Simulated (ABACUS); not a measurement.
## Zr2Au: single point with PBE

Zr2Au:

```
Au Zr
1.0
    -1.63600    1.63600    5.75000
     1.63600   -1.63600    5.75000
     1.63600    1.63600   -5.75000
Au Zr
1 2
Direct
  0.01317 0.00864 0.02358
  0.65030 0.66664 0.99362
  0.32925 0.33989 0.99463
```

The cell isn't the ideal one: atoms moved at random, drawn with an rms of 0.05 Å.

```
Program                                       : ABACUS 3.10.1
Task                                          : single point
Functional                                    : PBE
Potentials or basis                           : PseudoDojo NC SR 0.4.1 PBE standard
Cutoff                                        : 1034 eV
Density cutoff                                : 4136 eV
Basis                                         : plane waves
k mesh                                        : 11 × 11 × 11
Occupations                                   : fermi-dirac, width 0.05 eV
Spin                                          : no spin polarisation
Radial cutoff of the potentials (pseudo_rcut) : 10 bohr
SCF threshold on the density                  : 1e-08
Max SCF steps                                 : 100
Eigensolver                                   : dav
Mixing                                        : broyden
Mixing share                                  : 0.7
Symmetry key                                  : 1
Bands                                         : 27
```

The pressure is 5.1 GPa. The largest force is 0.389 eV/Å. The band gap on the k mesh is none (metal or under the smearing width).

Forces on the atoms (eV/Å):
```
Au  -0.068 -0.276  0.009
Zr  -0.009  0.197 -0.336
Zr   0.076  0.080  0.327
```

Stress tensor (GPa, compression positive):
```
 5.00  0.03  0.05
 0.03  4.96 -0.10
 0.05 -0.10  5.34
```

Levels at points of the mesh, in eV from the Fermi level:
```
           k point  band 18  band 19  band 20  band 21  band 22  band 23  band 24  band 25
(0.00, 0.00, 0.00)    -4.26    -3.27    -2.06    -0.61     0.65     1.60     1.60     2.60
```

Run time: 6.7 min on 4 MPI ranks on AMD EPYC 9R45 96-Core Processor (Zen 5), with other jobs on the host, peak memory 2 GiB a rank.

Caveat: there are fewer bands than atomic start orbitals, so a level may be missed at k points of high symmetry. Spin-orbit coupling is left out, which matters for the levels of Au.
